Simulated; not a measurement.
ZnSnN₂: 67Zn NMR of the central transition

Cell: a Materials Project structure (computed, not necessarily an observed phase).

```cif
data_ZnSnN2
_symmetry_space_group_name_H-M 'Pna2_1'
_symmetry_Int_Tables_number 33
_cell_length_a 5.8543
_cell_length_b 6.7375
_cell_length_c 5.4806
_cell_angle_alpha 90.000
_cell_angle_beta 90.000
_cell_angle_gamma 90.000
loop_
_atom_site_label
_atom_site_type_symbol
_atom_site_symmetry_multiplicity
_atom_site_Wyckoff_symbol
_atom_site_fract_x
_atom_site_fract_y
_atom_site_fract_z
Zn Zn 4 a 0.5831 0.8749 0.9988
Sn Sn 4 a 0.5884 0.3751 0.9993
N9 N 4 a 0.5824 0.3744 0.3784
N13 N 4 a 0.5797 0.8758 0.3736
```

One atom of each set is listed.

Level of theory: DFT, r2SCAN, plane waves and PAW, scalar-relativistic, 500 eV cutoff, Γ-centred 5×4×5 k-points, Fermi–Dirac smearing 0.02 eV.

67Zn has I = 5/2 and Q = 122.0 mb (Pyykkö 2018); at 14.1 T its Larmor frequency is ν₀ = 37.6 MHz. Only the quadrupole interaction is simulated: positions count from each site's isotropic chemical shift, and J coupling is left out, as are shift anisotropy and dipolar coupling, which fast spinning averages.

Problem. What does the 67Zn spectrum (fast magic-angle spinning) show for each site?

Solution. 

| site | first shell | C_Q (MHz) | η | P_Q (MHz) | δ_QIS (ppm) | breadth (kHz) |
| --- | --- | --- | --- | --- | --- | --- |
| Zn | 4 N at 2.05–2.07 Å | -2.02 | 0.64 | 2.15 | -19.6 | 1.71 |

δ_QIS = −(ν_Q²/30ν₀²)[I(I+1) − 3/4](1 + η²/3) × 10⁶ ppm with ν_Q = 3|C_Q|/[2I(2I−1)]; it falls as 1/B₀² in ppm, and the breadth as 1/B₀ in kHz.

With these PAW files V_zz is typically within 2 to 3 % of all-electron values, but misses above 10 % occur on Zn. With a gap of 0.5 eV on this mesh, small gradients can still move by 0.1 × 10²¹ V/m² or more as the k-mesh gets denser.

Hardware: 1 thread of Intel Xeon Processor @ 2.50GHz (Skylake/Cascade Lake) (x86_64; 62 cores open to the job, memory cap 3.0 GiB, no GPU), a shared host with a load of 0.9 a core. Wall time 4.1 min, CPU time 4 min, peak memory 1 GiB.
